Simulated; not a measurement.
Predict the output of the script below (the DFT code, driven from Python).

Script `rbho.py`:
```python
# -*- coding: utf-8 -*-
import warnings

import dft as az


def main():
    warnings.simplefilter("ignore", az.DeckWarning)

    cell = (
        az.Lattice.of([2.0589, -5.39404, 0.0], [2.0589, 5.39404, 0.0], [0.0, 0.0, 4.20269])
        .atom("Rb", [0.63821, 0.36179, 0.26106])
        .atom("Rb", [0.36179, 0.63821, 0.76106])
        .atom("H", [0.96775, 0.03225, 0.39679])
        .atom("H", [0.03225, 0.96775, 0.89679])
        .atom("O", [0.90179, 0.09821, 0.23754])
        .atom("O", [0.09821, 0.90179, 0.73754])
    )

    setup = (
        cell.calculation()
        .kpoints(mesh=(6, 6, 4), center="gamma")
        .occupations("cold")
        .stress()
    )

    rows = []
    for value in ["pbesol", "lda", "blyp"]:
        rep = setup.functional(value).run().report
        rows.append((value, rep["free_energy_ev"] / len(rep["lattice"]["sites"]), rep["n_iterations"], sum(rep["stress_gpa"][i][i] for i in range(3)) / 3, rep["n_kpoints"]))

    print("  functional   F/atom (eV)    iterations       P (GPa)      k-points")
    for row in rows:
        print(f"{str(row[0]):>12s}  {row[1]:12.5f}  {row[2]:12d}  {row[3]:12.3f}  {row[4]:12d}")


if __name__ == "__main__":
    main()
```

```console
$ python rbho.py
RunWarning: SCF iteration 5: the Harris–Foulkes energy stands at -6.1022e4 eV, against -7763.8924 eV at iteration 1 (that of least residual so far), and has stood under the runaway watch's bar for 3 iterations running; the SCF is not ended for it (`scf.max_iter` in the input reference has the rule and what to try)
  functional   F/atom (eV)    iterations       P (GPa)      k-points
      pbesol   -1264.97897             7        -0.057            39
         lda   -1247.72756             7        -2.229            39
        blyp   -1288.76614            84         3.266            39
```
(Warnings from the package without file and line, repeats left out.)

From lowest to highest: LDA (-2.2 GPa), PBEsol (-0.1 GPa) and BLYP (3.3 GPa). At a fixed cell a lower pressure usually means a smaller equilibrium volume, so LDA prefers the smallest cell and BLYP the largest.

Pressure is positive in compression. The structure comes from a database of computed cells and needn't be a stable or known phase. Total energies of different functionals can't be compared; pressures, moments and gaps at this one structure can. The script silences the warnings on its input, which a real study should read. Hardware and time: 9.5 min on 1 thread of Arm Neoverse V1 (shared host), peak memory 0.42 GiB.
